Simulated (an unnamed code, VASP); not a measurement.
Li2O in VASP and in the unnamed code

File run.py:

```python
from ase.calculators.vasp import Vasp
from ase.dft.bandgap import bandgap
from ase.spacegroup import crystal

atoms = crystal(
    ['O', 'Li'],
    basis=[[0.0, 0.0, 0.0], [0.25, 0.75, 0.75]],
    spacegroup=225,
    setting=1,
    cellpar=[4.65370876, 4.65370876, 4.65370876, 90.0, 90.0, 90.0],
    primitive_cell=True,
)
calc = Vasp(
    directory='calc',
    xc='rpbe',
    pp='PBE',
    setups='recommended',
    prec='Accurate',
    encut=520,
    ediff=1e-06,
    ismear=0,
    sigma=0.1,
    lreal=False,
    lasph=True,
    nelm=100,
    algo='Normal',
    isif=2,
    lwave=False,
    lcharg=False,
    kpts=[10, 10, 10],
    gamma=True,
    nbands=13,
)
atoms.calc = calc

print('energy (eV):', atoms.get_potential_energy())
print('free energy (eV):', atoms.get_potential_energy(force_consistent=True))
print('forces (eV/A):')
print(atoms.get_forces())
print('stress (eV/A^3, Voigt):', atoms.get_stress())
print('Fermi level (eV):', calc.get_fermi_level())
gap, top, bottom = bandgap(calc)
print('band gap (eV):', gap, 'from (spin, k, band)', top, 'to', bottom)
```

File input.yaml:

```yaml
crystal:
  lattice:
    - [0.0, 2.3268543819, 2.3268543819]
    - [2.3268543819, 0.0, 2.3268543819]
    - [2.3268543819, 2.3268543819, 0.0]
  atoms:
    - { symbol: O, position: [0.0, 0.0, 0.0] }
    - { symbol: Li, position: [0.25, 0.25, 0.25] }
    - { symbol: Li, position: [0.75, 0.75, 0.75] }
hamiltonian:
  xc: rpbe
  pseudopotentials: { kind: paw }
kpoints:
  mp_grid: { grid: [10, 10, 10] }
scf:
  occupations: { method: gaussian, width: 0.1 }
output:
  forces: true
  stress: true
  eigenvalues: true
```

The cell comes from a database or a generator and needn't be the stable form of this composition.

Alike in both runs: task single point; functional RPBE; k mesh 10 × 10 × 10; occupations gaussian, width 0.1 eV; no spin polarisation.

|  | VASP | unnamed code |
| --- | --- | --- |
| version | VASP 6.6.1 | unnamed code |
| potentials or method | VASP PAW PBE potentials, release 64 (O, Li_sv) | unnamed-code PAW |
| plane-wave cutoff (eV) | 520 | 420 |
| valence electrons in the cell | 12 | 12 |

The unnamed code gave:

| Quantity | Value |
| --- | --- |
| gap on the k mesh at the Fermi level (eV) | 5.09 |
| least direct gap on the mesh (eV) | 5.20 |

Task: Which values does VASP return?

Result: gap on the k mesh at the Fermi level (eV): 5.06; least direct gap on the mesh (eV): 5.22.

The functional is the same, so the differences come from potentials, cutoffs and numerics.

Caveats: the PAW data sets were made with another functional, which shifts forces and pressure a little (VASP); the PAW data sets come from PBE, with cores solved anew for the run's functional, which leaves a small shift of forces and pressure (unnamed code). A k mesh can miss the band edges.

How long it took:

|  | VASP | unnamed code |
| --- | --- | --- |
| wall time | not given | 0.52 s |
| run on | 1 core | 2 threads |
| processor | Intel Xeon 6975P-C (Granite Rapids) | Intel Xeon 6975P-C (Granite Rapids) |
| launch command | `python run.py` | `dft run input.yaml --threads 2 --pin off --max-ram 5632MiB --backend cpu --events-out ev --progress --plain --runs-dir out` |

Each run was timed once on a host shared with other jobs, which can slow it. A time includes anything else that the run computed. The unnamed code was a development build. These times show the scale of the cost.
